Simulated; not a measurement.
## Stiffness of CsBr from strained cells

```yaml
crystal:
  lattice:
    - [4.28600, 0.00000, 0.00000]
    - [0.00000, 4.28600, 0.00000]
    - [0.00000, 0.00000, 4.28600]
  atoms:
    - { symbol: Cs, position: [0.00000, 0.00000, 0.00000] }
    - { symbol: Br, position: [0.50000, 0.50000, 0.50000] }
```

Atom numbers follow the list: Cs1, Br2.

The cell is COD entry 9008788, as deposited and not checked against the literature; nothing was relaxed. It is an old determination, and later ones may differ.

No spin–orbit coupling, which matters for the heavy atoms here.

All numbers below come from DFT, PBE, all-electron LAPW, scalar-relativistic.

The runs use a Γ-centred 6×6×6 k mesh, Fermi–Dirac smearing of 0.03 eV, basis error target 0.25 meV/atom, no spin polarisation.

The unstrained cell is at 1.05 GPa. Large strains and very small stresses are left out. Each strain is applied once, with fractional coordinates held (clamped ions), and σ below is the change of stress, positive in tension. One finite strain gives stress–strain coefficients at this pressure with an error of the order of the strain times third-order constants, a few per cent for each per cent of strain.

(1) With z strained by +1 % at fixed volume, the run gives σzz − σxx = 0.34 GPa and εzz − εxx = 0.0150. Which stiffness follows?

## Answers

(1) C11 − C12 = (σzz − σxx)/(εzz − εxx) = 23 GPa.

Of two timed runs behind this (inputs of 2 atoms), the shorter took 7.9 s of wall time and the longer 17 s, on one thread of Arm Neoverse V2. Launch command: `dft run input.yaml --threads 1 --pin off --max-ram 2048MiB --backend cpu --events-out ev --progress --plain --runs-dir out`. The hosts were shared, and the program was a development build.
